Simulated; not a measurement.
Moment against volume in CuNi (R-3m)

```
Cu Ni
1.0
     1.23899    0.71533    4.07152
    -1.23899    0.71533    4.07152
     0.00000   -1.43066    4.07152
Cu Ni
1 1
Direct
  0.00000 0.00000 0.00000
  0.50000 0.50000 0.50000
```

The reference geometry is a structure from the Materials Project; nothing is relaxed.

The runs share PBE, 15×15×15 k mesh, Fermi–Dirac smearing of 0.05 eV. PAW means the program on its default frozen-core files; LAPW is all-electron LAPW. Site moments are integrated in spheres about the atoms, whose radii differ between the methods. Start moments of the first PAW run (μB): Cu1 0.7, Ni2 1.5.

The cell shown is scaled evenly to other volumes, and every spin-polarised run starts from the same moments.

```tsv
V/V₀	Å³/atom	M PAW (μB/cell)	M LAPW (μB/cell)	largest site moment, PAW (μB)	P PAW (GPa)	P LAPW (GPa)	F − F(unpolarised), PAW (meV/atom)
0.66	7.14	0.00	–	0.00	241.7	–	0
0.74	8.01	0.00	0.00	0.00	138.0	138.2	0
0.8	8.66	0.00	–	0.00	88.5	–	0
0.86	9.31	0.00	0.00	0.00	54.2	54.2	0
0.92	9.96	0.00	–	0.00	30.1	–	0
0.96	10.39	0.00	0.00	0.00	18.0	18.0	0
1	10.83	0.15	0.15	0.16	8.6	8.5	–
1.04	11.26	0.20	0.20	0.22	1.0	1.0	0
1.1	11.91	0.26	0.26	0.29	-7.6	-7.6	-1
1.25	13.53	0.33	–	0.37	-19.5	–	-3
```

The moments are gone at V/V₀ = 0.96 (18 GPa) and below, and present from 1.0 (9 GPa) upwards, where the largest is 0.16 μB at first.

 The runs typed with the search for lower states off end where their start leads. None of this fixes the real material's magnetic order: only patterns that fit the cell were computed, at zero temperature, with a functional that can overstate moments.

Time and hardware: 25 timed runs behind this (inputs of 2 atoms) took 8.3 s to 7 min of wall time each (median 52 s), on one thread of Arm Neoverse V1. Launch command: `dft run input.yaml --threads 1 --pin off --max-ram 3072MiB --backend cpu --events-out ev --progress --plain --runs-dir out`. The hosts were shared with other jobs. The program was a development build.
